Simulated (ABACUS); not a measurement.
# NbRu in ABACUS: the effect of functional

Crystal: NbRu.

```
CELL_PARAMETERS angstrom
3.05884 0.00000 0.00000
0.00000 3.05884 0.00000
0.00000 0.00000 3.44629
ATOMIC_POSITIONS crystal
Ru 0.50000 0.50000 0.50000
Nb 0.00000 0.00000 0.00000
```

The cell isn't the ideal one: volume scaled by 1.06.

Alike in all runs:

- Program: ABACUS 3.10.1
- Task: equation of state
- Potentials or basis: SG15 ONCV 1.2 PBE
- Cutoff: 1143 eV
- Density cutoff: 4572 eV
- Basis: plane waves
- k mesh: 6 × 6 × 6
- Occupations: fermi-dirac, width 0.05 eV
- Spin: no spin polarisation

Problem. One run gave: pressure -13.6 GPa. Which functional did it use?
A. TPSS
B. PBEsol
C. LDA
D. SCAN

Solution. C.

```tsv
functional	pressure (GPa)
LDA	-13.6
PBEsol	-9.4
TPSS	-5.8
SCAN	-8.0
```

Caveats: the potentials were made for another functional, which shifts forces and pressure.

Run times: 4 timed runs behind this (inputs of 2 atoms) took 7.2 to 23 s of wall time each, on 4 MPI ranks of Intel Xeon 6975P-C (Granite Rapids). The hosts were shared, so the times are rough.
